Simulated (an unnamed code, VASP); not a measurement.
## Mn in VASP and in the unnamed code

The input INCAR:

```
SYSTEM = Mn
ALGO     = Normal         ! electronic algorithm
EDIFF    = 1E-7           ! SCF threshold, eV
EDIFFG   = -0.01          ! ionic threshold
ENCUT    = 600            ! plane-wave cutoff, eV
GGA      = PE             ! functional
IBRION   = 2              ! ionic algorithm
ISIF     = 3              ! what is computed and relaxed
ISMEAR   = 0              ! smearing method
LASPH    = .TRUE.         ! aspherical terms in the spheres
LCHARG   = .FALSE.        ! write CHGCAR
LREAL    = .FALSE.        ! projectors in reciprocal space
LWAVE    = .FALSE.        ! write WAVECAR
NELM     = 100            ! most SCF steps
NSW      = 80             ! ionic steps
PREC     = Accurate       ! precision mode
SIGMA    = 0.1            ! smearing width, eV
```

The input KPOINTS:

```
k-points
0
G
  20 20 20
  0 0 0
```

The input POSCAR:

```
Mn
1.0
    0.0000000000      1.7503659014      1.7503659014
    1.7503659014      0.0000000000      1.7503659014
    1.7503659014      1.7503659014      0.0000000000
Mn
1
Direct
    0.0000000000      0.0000000000      0.0000000000
```

Input for the unnamed code:

```yaml
crystal:
  lattice:
    - [0.0, 1.7503659014, 1.7503659014]
    - [1.7503659014, 0.0, 1.7503659014]
    - [1.7503659014, 1.7503659014, 0.0]
  atoms:
    - { symbol: Mn, position: [0.0, 0.0, 0.0] }
basis:
  ecutwfc: 420
kpoints:
  mp_grid: { grid: [20, 20, 20] }
hamiltonian:
  xc: pbe
scf:
  occupations: { method: gaussian, width: 0.1 }
output:
  forces: true
  stress: true
  eigenvalues: true
relax:
  adjacent_minimum: "off"
  f_tol: 0.01
  max_steps: 60
  cell: { stress_tol: 0.1 }
```

Alike in both runs: task relaxation of cell and atoms; functional PBE; k mesh 20 × 20 × 20; occupations gaussian, width 0.1 eV; no spin polarisation.

|  | VASP | unnamed code |
| --- | --- | --- |
| version | VASP 6.6.1 | unnamed code |
| potentials or method | VASP PAW PBE potentials, release 64 (Mn_pv) | scalar-relativistic, plane waves, PAW |
| plane-wave cutoff (eV) | 600 | 420 |
| valence electrons in the cell | 13 | 15 |

VASP gave:

| Item | Value |
| --- | --- |
| gap on the k mesh at the Fermi level, each at its own relaxed structure (eV) | none |
| relaxed volume (Å³/atom) | 10.74 |
| relaxed cell length with the largest relative difference (Å) | 2.476 |

Task: Estimate the unnamed code's values.

Result: gap on the k mesh at the Fermi level, each at its own relaxed structure (eV): none; relaxed volume (Å³/atom): 10.74; relaxed cell length with the largest relative difference (Å): 2.477.

A gap of «none» marks a metal or a gap that the smearing closes. The two sets of potentials don't hold the same shells in valence.

Caveats: the run has no spin polarisation. Spin polarisation is off, so any magnetic state and its effect on volume and gap are missing.

How long it took:

- unnamed code: 39 s of wall time on 1 thread (processor not recorded), started by `dft run input.yaml --threads 1 --pin off --max-ram 1331MiB --backend cpu --events-out ev --progress --plain --runs-dir out`.

Each time is that of a single run on a shared host, so it is rough. The unnamed code's time covers its whole relaxation, of 4 steps. The unnamed code was a development build.
